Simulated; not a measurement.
**YbGeIr: reading a single point**

```
Yb Ge Ir
1.0
     6.66923    0.00000    0.00000
     0.00000    4.18933    0.00000
     0.00000    0.00000    7.52459
Yb Ge Ir
4 4 4
Direct
  0.99007 0.25000 0.68997
  0.50993 0.75000 0.18997
  0.49007 0.25000 0.81003
  0.00993 0.75000 0.31003
  0.21060 0.25000 0.11480
  0.28940 0.75000 0.61480
  0.71060 0.25000 0.38520
  0.78940 0.75000 0.88520
  0.33885 0.25000 0.43805
  0.16115 0.75000 0.93805
  0.83885 0.25000 0.06195
  0.66115 0.75000 0.56195
```

Method: PBE, no spin polarisation; PAW, plane waves to 420 eV, 3×5×3 Γ-centred mesh, fermi-dirac occupations (width 0.1 eV), atoms fixed.

(1) What happens at the Fermi level?

(2) Give the Bader charges.

(3) Where is the largest force?

(4) Describe some of the short contacts.

Origin: a database entry at a rescaled volume. Caveats: no spin polarisation, so a magnetic state may lie lower; the k mesh is coarse if the cell is a metal; f levels without a U or exact exchange are poorly placed.

Results:

(1) It is a metal, with about 11 states/eV a cell as the mean within 0.25 eV of the Fermi level, mostly Yb f (44 %), Ir d (19 %) and Ge p (16 %).

(2) Bader charges in e: Yb +1.35, Ge -0.08, Ir -1.27. In the mean Yb gives up most and Ir takes most.

(3) The largest is on Yb1 (and as large on other atoms): 0.37 eV/Å, components (-0.02, 0.00, -0.37). It makes 119° with the line to a nearest neighbour, Ge8 at 2.89 Å.

(4) Ge–Ir at 2.50 Å: least valence density 0.50 e/Å³ and ELF 0.43 there. Yb–Ge at 2.89 Å: least valence density 0.20 e/Å³ and ELF 0.10 there. Yb–Ir at 2.98 Å: least valence density 0.24 e/Å³ and ELF 0.19 there. These are pseudo-fields; inside the PAW spheres they differ from the all-electron ones.

Run time: the run behind this (12 atoms in its input) took 3.5 min of wall time on one thread (processor not recorded). The program was a development build.
